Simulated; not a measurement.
BeF2, one structure, two calculations

Cell: a Materials Project structure (computed, not necessarily an observed phase), atoms as given.

Space group I-43m (No. 217); a = 8.2862 Å.

| site | Wyckoff | site symmetry | x | y | z |
| --- | --- | --- | --- | --- | --- |
| Be | 12d | -4.. | 0.5000 | 0.2500 | 0.0000 |
| F | 24g | ..m | 0.5548 | 0.1428 | 0.1428 |

One atom of each set is listed; the run and its k-mesh use a cell of 18 atoms with edges of 7.18, 7.18, 7.18 Å.

First run. Method: Kohn–Sham DFT, PBE, plane waves and PAW, scalar-relativistic, 420 eV cutoff, Γ-centred 4×4×4 k-points, Fermi–Dirac smearing 0.02 eV.

```tsv
site	V_zz (10²¹ V/m²)	η
Be	-0.043	0.00
F	10.29	0.19
```

Second run. The same atoms and settings, except that the functional is r2SCAN and the cutoff is 500 eV.

Problem. What does the second run give?

Solution. 

| site | V_zz | η | change of V_zz |
| --- | --- | --- | --- |
| Be | -0.036 | 0.00 | +0.01 |
| F | 10.13 | 0.20 | -0.16 |

The largest change of V_zz is on F, from 10.29 to 10.13. In per cent, |V_zz| changes by -2 on F (all sites that start above 0.5).

Of two timed runs behind this (inputs of 18 atoms), the shorter needed 15 s of wall time and the longer 34 s, on one thread of Arm Neoverse V2. Launch command: `dft run input.yaml --threads 1 --pin off --max-ram 2560MiB --backend cpu --events-out ev --progress --plain --runs-dir out`. The hosts were shared, and the program was a development build.
